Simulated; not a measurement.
Runs of the program on Te2Mo. The cell holds a slab with vacuum, 6 atoms: a = 6.362 Å, b = 3.480 Å, c = 36.176 Å, α = 90.00°, β = 90.14°, γ = 90.00°.

```tsv
task	level	cell	cutoff (eV)	points for each segment of the path	gap on the mesh (eV)	relaxed volume (Å³/atom)	largest force (eV/Å)
relaxation of cell and atoms	PBE+D3(BJ)	relaxed	420	-	-	(a)	0.01
band structure	PBE	as given	420	14	none	-	0.25
single point	PBE	as given	250	-	none	-	0.32
relaxation of cell and atoms	RPBE+D3(BJ)	relaxed	420	-	-	110.52	0.01
```

Alike in all rows: potentials or basis built-in PAW; no spin polarisation; k mesh 4 × 8 × 1; smearing fermi-dirac 0.05 eV.

**Question.** Estimate the missing entries.

**Answer.** (a) 129.93.

Caveats: the plane-wave basis is chosen anew once the cell has moved, so the energies of steps on either side of that aren't comparable (some runs); spin-orbit coupling is left out, which moves the levels of the heavy elements (some runs); the pressure holds a Pulay correction of +6.9 GPa for the finite cutoff (some runs); the cutoff lies under the one recommended for these potentials (some runs); the volume moved by over 15 % (some runs); the PAW data sets come from PBE, with cores solved anew for the run's functional, which leaves a small shift of forces and pressure (some runs).

A k mesh can miss the band edges, and the runs leave out spin-orbit coupling on Mo, Te.

A gap of «none» marks a metal or a gap under the smearing width.

Wall time of the runs with 6 atoms in the input: PBE single point, 12 s; PBE+D3(BJ) cell relaxation, 69 s; PBE band structure, 1.7 min; RPBE+D3(BJ) cell relaxation, 1.9 min. They ran on 2 threads of Intel Xeon at 2.8 GHz (Skylake/Cascade Lake). The times give a sense of scale, and aren't a controlled comparison. The hosts were shared with other jobs. The program was a development build.
